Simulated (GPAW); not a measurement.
In2Au in GPAW: convergence with plane-wave cutoff (eV)

In2Au:

```
Au In
1.0
     0.00000    3.25100    3.25100
     3.25100    0.00000    3.25100
     3.25100    3.25100    0.00000
Au In
1 2
Direct
  0.00000 0.00000 0.00000
  0.75000 0.75000 0.75000
  0.25000 0.25000 0.25000
```

* Program: GPAW 26.7.0
* Task: convergence study
* Functional: PBE
* Potentials or basis: GPAW PAW data sets (gpaw-data 1.2.1)
* Cutoff: 200 eV
* Basis: pw
* k mesh: 6 × 6 × 6
* Occupations: fermi-dirac, width 0.05 eV
* Spin: no spin polarisation

These are the settings of the first run; the series varies plane-wave cutoff (eV), with any setting tied to it.

Hardware: 1 thread of Arm Neoverse V2 (shared host).

Q: The values tried are 200, 250, 300, 350, 400, 500, 600, 800, 1000, loosest first. From which on does the pressure stay within 0.1 GPa of the tightest run that finished?

A: From 600 on.

```
plane-wave cutoff (eV)  energy less the tightest run, at zero smearing (meV/atom)  pressure (GPa)  SCF cycles  CPU time (s)  peak memory (GiB)
                   200                                                     899.73          -18.80          10           5.9               0.13
                   250                                                     475.25            3.73          10           8.7               0.14
                   300                                                     364.06            2.09          10           8.4               0.14
                   350                                                     222.26            1.50          10           8.9               0.15
                   400                                                     113.18            2.51          10            15               0.16
                   500                                                      19.37            4.95          10            16               0.16
                   600                                                       7.52            5.67          10            22               0.18
                   800                                                       1.65            5.64          10            30               0.21
                  1000                                                       0.00            5.72          10            48               0.27
```

Not settled before the last step: the energy (to 1 meV/atom). The tightest run that finished is the yardstick and may itself not be fully converged.

Caveat, for the tightest run too: with these Cu and Au data sets, volumes or pressures lay over 1.5 % or 2 GPa off other programs in two to four cells of ten. The run has no spin-orbit coupling, so splittings on Au are missing.
